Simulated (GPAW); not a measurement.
AlAs:

```xyz
2
Lattice="0.0000 2.8304 2.8304 2.8304 0.0000 2.8304 2.8304 2.8304 0.0000" Properties=species:S:1:pos:R:3 pbc="T T T"
As    4.2456    4.2456    4.2456
Al    0.0000    0.0000    0.0000
```

Program: GPAW 26.7.0. Alike in all runs: potentials or basis GPAW PAW data sets (gpaw-data 1.2.1), pw; cell as given; cutoff (eV) 600. Hardware: 1 thread of Arm Neoverse V2, on a shared host.

Order these runs on this cell by their wall time, lowest first.
A. task single point; level PBE; spin off; k mesh 8 × 8 × 8; smearing gaussian 0.013 eV
B. task band structure; level PBE; spin SOC, no magnetisation; k mesh 6 × 6 × 6; smearing fermi-dirac 0.05 eV; band path GXWKGLUWLK,UX; band points 100; spin axis theta (degrees) 54.7; spin axis phi (degrees) 45; soc after scf second variation
C. task band structure; level r2SCAN; spin off; k mesh 8 × 8 × 8; smearing fermi-dirac 0.05 eV; band path GXWKGLUWLK,UX; band points 100

A (8.5 s), B (25 s), C (87 s).

Caveats: spin-orbit coupling was added after a scalar SCF, so levels and gaps hold it while energy, forces, pressure and moments don't (some runs).
